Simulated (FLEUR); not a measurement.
# CaS (Oldhamite) under changes of volume

One of the cells (22.979 Å³/atom); the others are scaled copies at fixed shape and fractional positions:

```
CELL_PARAMETERS angstrom
0.00000 2.84300 2.84300
2.84300 0.00000 2.84300
2.84300 2.84300 0.00000
ATOMIC_POSITIONS crystal
Ca 0.00000 0.00000 0.00000
S 0.50000 0.50000 0.50000
```

```yaml
Program: FLEUR MaX-R8.1 (later development tree)
Functional: PBE
Potentials_or_basis: all-electron
Basis: FLAPW
Kmax: 4.34 1/bohr
k_mesh: 8 × 8 × 8
Occupations: fermi-dirac, width 0.05 eV
Spin: no spin polarisation
```

```tsv
volume (Å³/atom)	energy over the lowest point (meV/atom)	gap on the mesh (eV)
21.600	24.66	2.20
22.060	12.53	2.25
22.519	4.65	2.31
22.979	0.59	2.35
23.439	0.00	2.40
23.898	2.54	2.44
24.358	?	?
```

Question: What does the run at 24.358 Å³/atom give?

Answer: Energy over the lowest point 7.90 meV/atom; gap on the mesh 2.47 eV.

Worked out: A Birch-Murnaghan fit of order 3 (a polynomial in V^(-2/3)) to the other rows has its minimum at 23.29 Å³/atom with B0 = V·E''(V) = 57 GPa and B' = 4.0. It gives 7.93 meV/atom at 24.358 Å³/atom, against the run's 7.90. A straight line through the other rows of the gap, of slope 2.39 eV per unit of ln V, extrapolates to 2.49 eV, against the run's 2.47.

Energies are extrapolated to zero smearing.

A mesh can miss the band edges.

Run times: 7 timed runs behind this (PBE equation of state; inputs of 2 atoms) needed 38 to 47 s of wall time each (median 43 s), on one thread of Arm Neoverse V1. Launch command: `inpgen -f crystal.txt -profile fastHighL; fleur_MPI`. The hosts were shared with other jobs.
